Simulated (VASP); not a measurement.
**TiCd: relaxation of cell and atoms with r2SCAN+D3(BJ)**

The system is TiCd.

```xyz
4
Lattice="2.9040 0.0000 0.0000 0.0000 2.9040 0.0000 0.0000 0.0000 8.9540" Properties=species:S:1:pos:R:3 pbc="T T T"
Cd    1.4520    0.0000    7.7900
Cd    0.0000    1.4520    1.1640
Ti    1.4520    0.0000    3.5100
Ti    0.0000    1.4520    5.4440
```

```
Program                : VASP 6.6.1
Task                   : relaxation of cell and atoms
Functional             : r2SCAN
Dispersion             : D3(BJ)
Potentials or basis    : VASP PAW PBE potentials, release 64 (Cd, Ti_sv)
Cutoff                 : 600 eV
k mesh                 : 9 × 9 × 3
Occupations            : methfessel-paxton, width 0.1 eV
Spin                   : no spin polarisation
Further INCAR settings : ALGO = Normal; EDIFF = 1e-07; IBRION = 2; EDIFFG = -0.01; NSW = 40; ISIF = 3
```

The relaxed volume is 18.41 Å³/atom, the relaxed cell is a = 2.864 Å, b = 2.864 Å, c = 8.975 Å, α = 90.00°, β = 90.00°, γ = 90.00° and the space group after relaxing (to 0.05 Å) is P4/nmm (No. 129). The energy gained by relaxing is 6.0 meV/atom and the ionic steps are 10. The pressure after relaxing is 0.0 GPa. The largest force after relaxing is 0.007 eV/Å. The band gap on the k mesh is none (metal or under the smearing width). The dispersion energy per atom is -0.257 eV.

Forces on the atoms (eV/Å):
```
Cd   0.000  0.000 -0.007
Cd   0.000  0.000  0.007
Ti   0.000  0.000 -0.004
Ti   0.000  0.000  0.004
```

The path:
| step | energy change (eV) | largest force (eV/Å) | pressure (GPa) | volume (Å³) |
| --- | --- | --- | --- | --- |
| 1 | 0.0000 | 0.2159 | -2.37 | 75.51 |
| 2 | -0.0134 | 0.1958 | 1.69 | 72.50 |
| 3 | -0.0177 | 0.1625 | 0.29 | 73.47 |
| 4 | -0.0220 | 0.0923 | 0.18 | 73.46 |
| 5 | -0.0236 | 0.0364 | 0.10 | 73.45 |
| 6 | -0.0239 | 0.0302 | -0.06 | 73.59 |
| 7 | -0.0239 | 0.0239 | -0.23 | 73.74 |
| 8 | -0.0240 | 0.0132 | -0.17 | 73.72 |
| 9 | -0.0241 | 0.0083 | -0.08 | 73.69 |
| 10 | -0.0241 | 0.0067 | -0.03 | 73.65 |

Final structure:
```
CELL_PARAMETERS angstrom
2.86447 0.00000 0.00000
0.00000 2.86447 0.00000
0.00000 0.00000 8.97545
ATOMIC_POSITIONS crystal
Cd 0.50000 0.00000 0.86673
Cd 0.00000 0.50000 0.13327
Ti 0.50000 0.00000 0.39087
Ti 0.00000 0.50000 0.60913
```

Levels at points of the mesh, in eV from the Fermi level:
| k point | band 22 | band 23 | band 24 | band 25 | band 26 | band 27 |
| --- | --- | --- | --- | --- | --- | --- |
| (0.00, 0.00, 0.00) | -2.13 | -1.61 | -0.62 | -0.03 | 1.35 | 1.35 |

Run time: 28 min on 1 thread of Intel(R) Xeon(R) Platinum 8488C (Sapphire Rapids), with other jobs on the host, peak memory 0.27 GiB.

Caveat: the PAW data sets were made with another functional, which shifts forces and pressure a little; pairwise dispersion overbinds metals, which lowers pressure and volume.
